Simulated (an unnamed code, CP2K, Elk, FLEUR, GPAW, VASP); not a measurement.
## InPd: programs and potentials compared

```
CELL_PARAMETERS angstrom
3.27188 0.00000 0.00000
0.00000 3.27188 0.00000
0.00000 0.00000 3.27188
ATOMIC_POSITIONS crystal
In 0.00000 0.00000 0.00000
Pd 0.50000 0.50000 0.50000
```

The cell comes from a database or a generator and needn't be the stable form of this composition.

Alike in all runs: task equation of state; functional PBEsol; k mesh 8 × 8 × 8; occupations fermi-dirac, width 0.05 eV; no spin polarisation; no spin-orbit coupling.

```csv
program and potentials,plane-wave cutoff (eV),notes,equilibrium volume (Å³/atom),bulk modulus (GPa)
"Elk, all-electron APW+lo, large basis",-,-,17.11,138.6
"GPAW, PAW data sets generated for this functional",600,-,?,?
"VASP, PBE PAW files In_d, Pd, 520 eV",520,potentials made for PBE,17.14,138.2
"unnamed code, all-electron LAPW, scalar-relativistic",-,-,17.12,138.2
"FLEUR, all-electron, FLAPW",-,-,17.11,138.3
"CP2K, POTENTIAL_UZH In GTH-PBE-q13, Pd GTH-PBE-q18; TZVP-MOLOPT-PBE-GTH basis",-,atomic basis; potentials made for PBE,17.34,137.3
```

Task: Estimate from the other rows what the run with GPAW, PAW data sets generated for this functional gave.

Result: Equilibrium volume 17.10 Å³/atom; bulk modulus 138.6 GPa. The other rows, which needn't bracket it: equilibrium volume 17.11 to 17.34; bulk modulus 137.3 to 138.6.

Run times: PBEsol equation of state in CP2K, 11 min on one thread. The hosts were shared, so the times are rough.
